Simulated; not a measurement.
## Structures of CuPd: which is lowest?

Plane-wave DFT with scalar-relativistic PAW potentials, cutoff 420 eV, Γ-centred meshes chosen by cell and gap, Gaussian smearing with energies taken to zero width. Every cell was relaxed (cell and atoms) in a run of its own, within the symmetry of its start. Functional: PBEsol.

Relaxed structures (starts from databases or built by putting these elements on another compound's sites):
A. R-3m, 2 atoms in the computed cell, a = 2.683 Å, c = 12.619 Å; sites (symmetry × multiplicity) Cu -3m × 3, Pd -3m × 3; start: database
B. Pm-3m, 2 atoms in the computed cell, a = 2.961 Å; sites (symmetry × multiplicity) Cu m-3m × 1, Pd m-3m × 1; start: database

Task: Rank them by energy. Could pressure change the order?

Result:
| structure | group | E − E(lowest) (meV/atom) | V (Å³/atom) | gap on mesh (eV) |
| --- | --- | --- | --- | --- |
| B | Pm-3m | 0.0 | 12.99 | 0.00 |
| A | R-3m | 26.2 | 13.11 | 0.00 |

B is lowest, 26 meV/atom under A. The lowest is also the densest of these, so pressure wouldn't bring one of the others in at first order. Other structures may lie lower than all of these, and vibrations aren't counted.

Run times: of two timed runs behind this (PBEsol cell relaxation; inputs of 2 atoms), the shorter took 14 s of wall time and the longer 1.9 min, on one thread of Arm Neoverse V1 (where recorded). Some hosts were shared, and the program was a development build.
